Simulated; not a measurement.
**ZnSnP₂: input, output and frames of a trajectory**

Theory: DFT PBE, scalar-relativistic, plane waves, PAW. Cutoff 420 eV, shifted (0.5, 0.5, 0.5 steps) 2×2×2 k-points, Fermi–Dirac smearing of 0.02 eV. The mesh is coarse. No spin polarisation.

16 atoms, starting at 1.00 times the perfect crystal's volume (space group I-42d, the cell as given, not relaxed at this level); Langevin thermostat at 200 K (friction 0.005 fs⁻¹), fixed cell; 27 steps of 3 fs. The run is short and not equilibrated.

The run converged.

Command:
```bash
dft run input.yaml --threads 4 --pin off --max-ram 5120MiB --backend cpu --events-out ev --progress --plain --runs-dir out
```

Input:
```yaml
crystal:
  lattice:
    - [2.823750704, -2.823750704, 5.6621699048]
    - [2.823750704, -2.823750704, -5.6621699048]
    - [5.647501408, 5.647501408, 0.0]
  atoms:
    - { symbol: Zn, position: [0.0, 0.5, 0.25] }
    - { symbol: Zn, position: [0.5, 0.0, 0.75] }
    - { symbol: Zn, position: [0.0, 0.0, 0.0] }
    - { symbol: Zn, position: [0.5, 0.5, 0.5] }
    - { symbol: Sn, position: [0.5, 0.0, 0.25] }
    - { symbol: Sn, position: [0.0, 0.5, 0.75] }
    - { symbol: Sn, position: [0.5, 0.5, 0.0] }
    - { symbol: Sn, position: [0.0, 0.0, 0.5] }
    - { symbol: P, position: [0.11431154, 0.86431154, 0.23931154] }
    - { symbol: P, position: [0.61431154, 0.36431154, 0.73931154] }
    - { symbol: P, position: [0.11431154, 0.36431154, 0.01068846] }
    - { symbol: P, position: [0.61431154, 0.86431154, 0.51068846] }
    - { symbol: P, position: [0.13568846, 0.38568846, 0.48931154] }
    - { symbol: P, position: [0.63568846, 0.88568846, 0.98931154] }
    - { symbol: P, position: [0.63568846, 0.38568846, 0.26068846] }
    - { symbol: P, position: [0.13568846, 0.88568846, 0.76068846] }
basis:
  ecutwfc: 420
kpoints:
  mp_grid: { grid: [2, 2, 2], shift: [0.5, 0.5, 0.5] }
hamiltonian:
  xc: pbe
scf:
  occupations: { method: fermi_dirac, width: 0.02 }
  lower_state_search: "off"
  convergence: { dr2_threshold: 1.0e-07 }
output:
  forces: true
  stress: true
md:
  timestep: 3.0
  n_steps: 27
  ensemble: nvt_langevin
  temperature: 200.0
  initial_velocities: maxwell_boltzmann
  seed: 63150
  friction: 0.005
```

Output (its end):
```
...
SCF 28 converged in 6 iterations: F = -43421.516542 eV  dr2 = 7.08e-8
md step    27: t =    81.00 fs T =   116.8 K  F+E_penalty+E_count = -43421.51654250 eV  E_kin = 0.241478 eV  P_inst = 2.2592 GPa (6 SCF iters)
SCF converged after 6 iterations
Free energy (F): -43421.516542 eV
Harris-Foulkes:  -43421.516542 eV  (|F-HF|=2.27e-8)
Internal energy: -43421.516542 eV  (E = F + TS)
E sigma→0 (E₀):  -43421.516542 eV
Fermi energy:    7.823312 eV
--- Per-component energies (eV) ---
  E_band       = -404.706189
  E_kinetic    = 1832.967739
  E_local      = -12726.389862  (includes V_loc(G=0)·N_el)
  E_nonlocal   = 2590.476794
  E_hartree    = 6022.201750
  E_xc         = -2568.542619
  E_vxc        = -1075.967721  (∫ρ·V_xc dr)
  E_paw        = -28413.569137  (= ΣΔE_a)
  E_vpaw       = -3070.195134  (= ΣTr[D̂ρ^β])
  E_aug_tail   = -0.001427  (compensation charges beyond the density's cutoff)
  E_ewald      = -10158.659780
  E_smearing   = -0.000000  (= −TS)
  E_closure    = -0.000000  (closes the sum)
  Σ components = -43421.516542   (vs F -43421.516542, Δ=0.00e0)
--- Forces (eV/Å), atoms counted from 1 ---
  atom   1  Zn     0.12330056     0.47191038     0.17814157
  atom   2  Zn    -0.08095492     0.26177884     0.42487400
  atom   3  Zn     0.25418378    -0.13173514     0.12898349
  atom   4  Zn     0.02171203    -0.07967152     0.14288194
  atom   5  Sn    -0.04154159     0.46397790     0.22653910
  atom   6  Sn     1.23987139    -0.24747547     0.06276646
  atom   7  Sn     0.01631357    -0.35675970    -0.22549806
  atom   8  Sn     0.08825057    -0.26465044    -0.08574778
  atom   9  P      0.16898936    -0.08364798    -0.26555639
  atom  10  P     -0.15707239     0.49457173    -0.48676471
  atom  11  P     -0.32421038    -0.07691092     0.50894097
  atom  12  P      0.48876802    -0.04720884    -0.07164086
  atom  13  P     -0.84942278    -0.48449810    -0.20853580
  atom  14  P     -0.91209720     0.00984427    -0.06523529
  atom  15  P      0.18435872    -0.06634941    -0.33881364
  atom  16  P     -0.22043906     0.13682954     0.07466507
  max |Σ_I F_I| component: 9.68e-6 eV/Å
--- Stress (GPa, compression-positive) ---
        2.069534      -0.910988      -0.080254
       -0.910988       2.267166      -0.576289
       -0.080254      -0.576289       2.226545
  P = ⅓ Tr σ = 2.1877 GPa (21.877 kbar)
--- MD trajectory: 27 steps, t = 0.0 → 81.0 fs ---
  final state: T = 116.8 K   F+E_penalty+E_count = -43421.51654250 eV   E_kin = 0.241478 eV
```

Frames along the run (Å, eV/Å; dE is the potential energy from the first frame):

```xyz
16
Lattice="2.824 -2.824 5.662 2.824 -2.824 -5.662 5.647 5.647 0.000" Properties=species:S:1:pos:R:3:forces:R:3 pbc="T T T" time_fs=0.00 dE_eV=0.0000 T_K=188
Zn    2.824    0.000   -2.831    0.000    0.000    0.047
Zn    5.648    2.824    2.831    0.000    0.000    0.047
Zn    0.000    0.000    0.000    0.000    0.000    0.047
Zn    5.648    0.000    0.000    0.000    0.000    0.047
Sn    2.824    0.000    2.831    0.000    0.000    0.063
Sn    5.648    2.824   -2.831    0.000    0.000    0.063
Sn    2.824   -2.824    0.000    0.000    0.000    0.063
Sn    2.824    2.824    0.000    0.000    0.000    0.063
P     4.115   -1.412   -4.247   -0.111   -0.033   -0.055
P     6.939    1.412    1.416   -0.111   -0.033   -0.055
P     1.412   -1.291   -1.416    0.033    0.111   -0.055
P     7.059   -1.291   -1.416    0.033    0.111   -0.055
P     4.236    1.291   -1.416   -0.033   -0.111   -0.055
P     9.883    1.291   -1.416   -0.033   -0.111   -0.055
P     4.356   -1.412    1.416    0.111    0.033   -0.055
P     7.180    1.412   -4.247    0.111    0.033   -0.055
16
Lattice="2.824 -2.824 5.662 2.824 -2.824 -5.662 5.647 5.647 0.000" Properties=species:S:1:pos:R:3:forces:R:3 pbc="T T T" time_fs=6.00 dE_eV=0.0314 T_K=181
Zn    2.830    0.011   -2.825   -0.102   -0.193    0.069
Zn    5.650    2.817    2.839   -0.117    0.057   -0.208
Zn    0.011   -0.005   -0.001   -0.123    0.128   -0.005
Zn    5.645   -0.002    0.013    0.001    0.056   -0.071
Sn    2.832   -0.009    2.821   -0.110    0.059    0.340
Sn    5.648    2.824   -2.837   -0.237    0.023    0.119
Sn    2.827   -2.831    0.007    0.086    0.208   -0.076
Sn    2.816    2.837    0.002    0.066   -0.079    0.068
P     4.120   -1.417   -4.244   -0.178    0.059   -0.079
P     6.939    1.437    1.391   -0.166   -0.291    0.281
P     1.398   -1.303   -1.401    0.206    0.184   -0.204
P     7.071   -1.275   -1.416   -0.209   -0.048   -0.098
P     4.217    1.283   -1.411    0.155    0.064   -0.036
P     9.846    1.278   -1.425    0.426    0.031    0.016
P     4.364   -1.411    1.422    0.109   -0.083   -0.153
P     7.175    1.432   -4.255    0.193   -0.177    0.037
16
Lattice="2.824 -2.824 5.662 2.824 -2.824 -5.662 5.647 5.647 0.000" Properties=species:S:1:pos:R:3:forces:R:3 pbc="T T T" time_fs=12.00 dE_eV=0.1206 T_K=161
Zn    2.839    0.022   -2.819   -0.201   -0.371    0.078
Zn    5.653    2.808    2.845   -0.203    0.125   -0.415
Zn    0.024   -0.010   -0.001   -0.248    0.237   -0.036
Zn    5.642   -0.007    0.024    0.020    0.130   -0.210
Sn    2.839   -0.020    2.810   -0.204    0.113    0.560
Sn    5.647    2.825   -2.844   -0.439    0.060    0.183
Sn    2.830   -2.835    0.014    0.176    0.392   -0.224
Sn    2.808    2.849    0.005    0.113   -0.139    0.071
P     4.123   -1.421   -4.240   -0.203    0.118   -0.091
P     6.937    1.459    1.365   -0.225   -0.531    0.591
P     1.387   -1.312   -1.389    0.350    0.238   -0.336
P     7.081   -1.261   -1.419   -0.420   -0.185   -0.111
P     4.199    1.278   -1.406    0.340    0.208    0.003
P     9.814    1.269   -1.428    0.812    0.130    0.045
P     4.377   -1.413    1.425    0.050   -0.167   -0.195
P     7.168    1.450   -4.260    0.279   -0.359    0.088
16
Lattice="2.824 -2.824 5.662 2.824 -2.824 -5.662 5.647 5.647 0.000" Properties=species:S:1:pos:R:3:forces:R:3 pbc="T T T" time_fs=18.00 dE_eV=0.2237 T_K=111
Zn    2.850    0.032   -2.813   -0.301   -0.535    0.037
Zn    5.660    2.798    2.849   -0.272    0.168   -0.577
Zn    0.038   -0.015   -0.002   -0.377    0.271   -0.046
Zn    5.638   -0.014    0.035    0.044    0.206   -0.376
Sn    2.846   -0.028    2.800   -0.285    0.152    0.670
Sn    5.645    2.827   -2.849   -0.584    0.079    0.241
Sn    2.835   -2.837    0.020    0.253    0.481   -0.371
Sn    2.804    2.861    0.008    0.114   -0.186    0.063
P     4.120   -1.423   -4.243   -0.152    0.155   -0.046
P     6.930    1.474    1.344   -0.227   -0.686    0.811
P     1.383   -1.318   -1.385    0.441    0.258   -0.410
P     7.088   -1.249   -1.425   -0.574   -0.302   -0.077
P     4.181    1.274   -1.403    0.545    0.340    0.076
P     9.793    1.256   -1.433    1.080    0.260    0.108
P     4.394   -1.417    1.423   -0.065   -0.222   -0.170
P     7.164    1.459   -4.257    0.361   -0.441    0.066
16
Lattice="2.824 -2.824 5.662 2.824 -2.824 -5.662 5.647 5.647 0.000" Properties=species:S:1:pos:R:3:forces:R:3 pbc="T T T" time_fs=24.00 dE_eV=0.3097 T_K=81
Zn    2.864    0.037   -2.806   -0.411   -0.632   -0.033
Zn    5.664    2.788    2.849   -0.327    0.183   -0.692
Zn    0.053   -0.019   -0.002   -0.507    0.268   -0.065
Zn    5.636   -0.021    0.045    0.054    0.284   -0.521
Sn    2.850   -0.034    2.793   -0.340    0.173    0.684
Sn    5.640    2.827   -2.854   -0.638    0.126    0.340
Sn    2.839   -2.840    0.026    0.288    0.497   -0.509
Sn    2.799    2.870    0.013    0.115   -0.167    0.013
P     4.114   -1.422   -4.251   -0.068    0.147    0.060
P     6.925    1.479    1.331   -0.223   -0.751    0.907
P     1.383   -1.320   -1.383    0.479    0.220   -0.464
P     7.090   -1.238   -1.433   -0.647   -0.423   -0.011
P     4.166    1.275   -1.400    0.707    0.424    0.168
P     9.779    1.242   -1.442    1.256    0.398    0.219
P     4.407   -1.423    1.418   -0.159   -0.254   -0.070
P     7.162    1.464   -4.248    0.420   -0.492   -0.027
16
Lattice="2.824 -2.824 5.662 2.824 -2.824 -5.662 5.647 5.647 0.000" Properties=species:S:1:pos:R:3:forces:R:3 pbc="T T T" time_fs=30.00 dE_eV=0.3441 T_K=69
Zn    2.877    0.039   -2.801   -0.460   -0.666   -0.079
Zn    5.668    2.779    2.848   -0.333    0.217   -0.719
Zn    0.064   -0.024   -0.002   -0.565    0.266   -0.086
Zn    5.636   -0.025    0.054    0.045    0.306   -0.635
Sn    2.853   -0.039    2.791   -0.367    0.186    0.610
Sn    5.634    2.826   -2.857   -0.611    0.171    0.417
Sn    2.846   -2.842    0.031    0.244    0.476   -0.632
Sn    2.795    2.878    0.019    0.130   -0.127   -0.044
P     4.109   -1.418   -4.258    0.010    0.093    0.144
P     6.921    1.477    1.324   -0.182   -0.733    0.935
P     1.391   -1.318   -1.389    0.461    0.147   -0.432
P     7.085   -1.231   -1.444   -0.635   -0.494    0.090
P     4.161    1.278   -1.396    0.765    0.464    0.225
P     9.778    1.235   -1.448    1.291    0.426    0.284
P     4.417   -1.433    1.412   -0.219   -0.205    0.045
P     7.164    1.469   -4.238    0.425   -0.526   -0.124
16
Lattice="2.824 -2.824 5.662 2.824 -2.824 -5.662 5.647 5.647 0.000" Properties=species:S:1:pos:R:3:forces:R:3 pbc="T T T" time_fs=36.00 dE_eV=0.3055 T_K=87
Zn    2.886    0.038   -2.797   -0.432   -0.643   -0.058
Zn    5.669    2.770    2.842   -0.284    0.286   -0.587
Zn    0.069   -0.030   -0.005   -0.535    0.266   -0.080
Zn    5.633   -0.023    0.061    0.031    0.261   -0.693
Sn    2.855   -0.044    2.791   -0.351    0.200    0.467
Sn    5.626    2.827   -2.858   -0.498    0.133    0.447
Sn    2.854   -2.842    0.035    0.130    0.367   -0.726
Sn    2.791    2.885    0.023    0.168   -0.070   -0.085
P     4.107   -1.411   -4.263    0.062   -0.025    0.194
P     6.919    1.469    1.324   -0.096   -0.635    0.870
P     1.401   -1.317   -1.400    0.423    0.109   -0.335
P     7.072   -1.232   -1.453   -0.525   -0.473    0.169
P     4.164    1.283   -1.387    0.710    0.450    0.194
P     9.795    1.238   -1.450    1.104    0.323    0.260
P     4.425   -1.450    1.408   -0.246   -0.051    0.155
P     7.173    1.468   -4.228    0.338   -0.496   -0.193
16
Lattice="2.824 -2.824 5.662 2.824 -2.824 -5.662 5.647 5.647 0.000" Properties=species:S:1:pos:R:3:forces:R:3 pbc="T T T" time_fs=45.00 dE_eV=0.1977 T_K=145
Zn    2.897    0.031   -2.793   -0.261   -0.495    0.019
Zn    5.671    2.760    2.826   -0.242    0.371   -0.211
Zn    0.066   -0.031   -0.010   -0.383    0.177   -0.100
Zn    5.628   -0.021    0.061    0.010    0.159   -0.649
Sn    2.858   -0.051    2.796   -0.278    0.202    0.147
Sn    5.613    2.832   -2.856   -0.185    0.006    0.413
Sn    2.869   -2.838    0.040   -0.197    0.083   -0.830
Sn    2.788    2.894    0.028    0.211   -0.015   -0.112
P     4.107   -1.402   -4.271    0.145   -0.186    0.283
P     6.910    1.444    1.338    0.147   -0.388    0.549
P     1.420   -1.312   -1.430    0.303    0.045   -0.018
P     7.042   -1.241   -1.460   -0.190   -0.329    0.184
P     4.188    1.298   -1.366    0.416    0.317    0.010
P     9.839    1.246   -1.450    0.601    0.096    0.198
P     4.435   -1.479    1.398   -0.227    0.280    0.368
P     7.190    1.459   -4.216    0.128   -0.323   -0.252
16
Lattice="2.824 -2.824 5.662 2.824 -2.824 -5.662 5.647 5.647 0.000" Properties=species:S:1:pos:R:3:forces:R:3 pbc="T T T" time_fs=51.00 dE_eV=0.1580 T_K=179
Zn    2.903    0.020   -2.789   -0.109   -0.309    0.061
Zn    5.672    2.755    2.814   -0.230    0.401    0.066
Zn    0.061   -0.026   -0.012   -0.230    0.073   -0.104
Zn    5.623   -0.021    0.057    0.011    0.096   -0.531
Sn    2.857   -0.056    2.801   -0.204    0.241   -0.078
Sn    5.604    2.836   -2.851    0.077   -0.092    0.411
Sn    2.878   -2.838    0.039   -0.384   -0.112   -0.867
Sn    2.788    2.900    0.032    0.208   -0.001   -0.130
P     4.107   -1.400   -4.274    0.212   -0.254    0.314
P     6.908    1.422    1.356    0.241   -0.194    0.255
P     1.437   -1.307   -1.450    0.169   -0.020    0.235
P     7.016   -1.250   -1.459    0.116   -0.218    0.150
P     4.212    1.311   -1.349    0.130    0.206   -0.154
P     9.881    1.251   -1.449    0.139   -0.056    0.176
P     4.436   -1.493    1.395   -0.151    0.447    0.480
P     7.201    1.455   -4.208    0.006   -0.209   -0.285
16
Lattice="2.824 -2.824 5.662 2.824 -2.824 -5.662 5.647 5.647 0.000" Properties=species:S:1:pos:R:3:forces:R:3 pbc="T T T" time_fs=57.00 dE_eV=0.1749 T_K=170
Zn    2.911    0.004   -2.786    0.024   -0.081    0.082
Zn    5.672    2.750    2.801   -0.229    0.426    0.313
Zn    0.053   -0.021   -0.014   -0.062   -0.040   -0.094
Zn    5.623   -0.022    0.047   -0.003    0.051   -0.367
Sn    2.857   -0.066    2.803   -0.111    0.356   -0.236
Sn    5.594    2.843   -2.844    0.401   -0.196    0.373
Sn    2.884   -2.838    0.038   -0.483   -0.260   -0.873
Sn    2.789    2.906    0.038    0.191   -0.028   -0.147
P     4.107   -1.403   -4.273    0.294   -0.288    0.289
P     6.905    1.401    1.374    0.296   -0.030   -0.033
P     1.455   -1.301   -1.467    0.003   -0.091    0.462
P     6.993   -1.255   -1.454    0.394   -0.184    0.057
P     4.241    1.325   -1.334   -0.194    0.094   -0.280
P     9.922    1.253   -1.448   -0.327   -0.178    0.183
P     4.436   -1.499    1.395   -0.055    0.510    0.530
P     7.213    1.449   -4.204   -0.137   -0.061   -0.262
16
Lattice="2.824 -2.824 5.662 2.824 -2.824 -5.662 5.647 5.647 0.000" Properties=species:S:1:pos:R:3:forces:R:3 pbc="T T T" time_fs=63.00 dE_eV=0.2244 T_K=143
Zn    2.921   -0.014   -2.781    0.131    0.145    0.048
Zn    5.673    2.746    2.791   -0.234    0.425    0.474
Zn    0.045   -0.019   -0.011    0.089   -0.111   -0.083
Zn    5.626   -0.023    0.036   -0.031    0.040   -0.189
Sn    2.856   -0.074    2.802   -0.035    0.474   -0.292
Sn    5.587    2.849   -2.835    0.745   -0.280    0.338
Sn    2.888   -2.838    0.036   -0.481   -0.342   -0.814
Sn    2.788    2.911    0.042    0.190   -0.068   -0.165
P     4.113   -1.408   -4.268    0.312   -0.300    0.224
P     6.912    1.380    1.396    0.223    0.161   -0.341
P     1.472   -1.294   -1.482   -0.162   -0.188    0.674
P     6.974   -1.262   -1.449    0.602   -0.158   -0.045
P     4.266    1.341   -1.327   -0.458   -0.041   -0.282
P     9.956    1.253   -1.447   -0.702   -0.243    0.211
P     4.435   -1.497    1.404    0.039    0.456    0.448
P     7.219    1.445   -4.204   -0.229    0.031   -0.206
16
Lattice="2.824 -2.824 5.662 2.824 -2.824 -5.662 5.647 5.647 0.000" Properties=species:S:1:pos:R:3:forces:R:3 pbc="T T T" time_fs=69.00 dE_eV=0.2702 T_K=118
Zn    2.932   -0.033   -2.777    0.196    0.326    0.044
Zn    5.674    2.746    2.785   -0.212    0.390    0.520
Zn    0.044   -0.019   -0.010    0.202   -0.158   -0.031
Zn    5.630   -0.024    0.024   -0.059    0.018   -0.027
Sn    2.856   -0.083    2.798   -0.014    0.523   -0.182
Sn    5.582    2.853   -2.823    1.039   -0.338    0.273
Sn    2.891   -2.838    0.031   -0.393   -0.381   -0.665
Sn    2.787    2.916    0.047    0.175   -0.108   -0.186
P     4.123   -1.417   -4.258    0.269   -0.260    0.100
P     6.922    1.359    1.410    0.089    0.372   -0.538
P     1.485   -1.293   -1.486   -0.271   -0.221    0.773
P     6.963   -1.267   -1.447    0.710   -0.165   -0.107
P     4.287    1.358   -1.320   -0.675   -0.204   -0.252
P     9.978    1.245   -1.439   -0.911   -0.193    0.143
P     4.435   -1.488    1.423    0.121    0.314    0.236
P     7.222    1.445   -4.208   -0.265    0.086   -0.101
16
Lattice="2.824 -2.824 5.662 2.824 -2.824 -5.662 5.647 5.647 0.000" Properties=species:S:1:pos:R:3:forces:R:3 pbc="T T T" time_fs=75.00 dE_eV=0.2844 T_K=99
Zn    2.941   -0.048   -2.775    0.185    0.442    0.108
Zn    5.671    2.749    2.782   -0.151    0.323    0.487
Zn    0.045   -0.022   -0.011    0.267   -0.149    0.059
Zn    5.632   -0.024    0.013   -0.039   -0.019    0.083
Sn    2.854   -0.089    2.795   -0.017    0.509    0.033
Sn    5.579    2.856   -2.810    1.231   -0.328    0.185
Sn    2.891   -2.838    0.027   -0.223   -0.380   -0.465
Sn    2.787    2.920    0.052    0.134   -0.172   -0.164
P     4.133   -1.428   -4.239    0.207   -0.200   -0.121
P     6.937    1.347    1.414   -0.075    0.512   -0.593
P     1.494   -1.296   -1.476   -0.314   -0.188    0.712
P     6.966   -1.275   -1.448    0.664   -0.144   -0.111
P     4.300    1.373   -1.313   -0.818   -0.367   -0.205
P     9.985    1.234   -1.429   -0.962   -0.085    0.034
P     4.437   -1.478    1.447    0.169    0.130   -0.049
P     7.220    1.446   -4.212   -0.256    0.116    0.007
16
Lattice="2.824 -2.824 5.662 2.824 -2.824 -5.662 5.647 5.647 0.000" Properties=species:S:1:pos:R:3:forces:R:3 pbc="T T T" time_fs=81.00 dE_eV=0.2658 T_K=117
Zn    2.949   -0.060   -2.772    0.123    0.472    0.178
Zn    5.667    2.752    2.780   -0.081    0.262    0.425
Zn    0.049   -0.029   -0.011    0.254   -0.132    0.129
Zn    5.632   -0.025    0.002    0.022   -0.080    0.143
Sn    2.852   -0.096    2.794   -0.042    0.464    0.227
Sn    5.580    2.856   -2.796    1.240   -0.247    0.063
Sn    2.888   -2.840    0.021    0.016   -0.357   -0.225
Sn    2.788    2.922    0.056    0.088   -0.265   -0.086
P     4.139   -1.443   -4.226    0.169   -0.084   -0.266
P     6.949    1.345    1.407   -0.157    0.495   -0.487
P     1.499   -1.304   -1.454   -0.324   -0.077    0.509
P     6.982   -1.289   -1.452    0.489   -0.047   -0.072
P     4.301    1.383   -1.305   -0.849   -0.484   -0.209
P     9.982    1.223   -1.419   -0.912    0.010   -0.065
P     4.440   -1.467    1.471    0.184   -0.066   -0.339
P     7.216    1.446   -4.211   -0.220    0.137    0.075
```

Wall-clock times with 16 atoms in the input: PBE single point, 3.4 s; PBE dynamics run, 54 s. They ran on 4 threads (processor not recorded). Each time covers all that its run computed. The program was a development build.
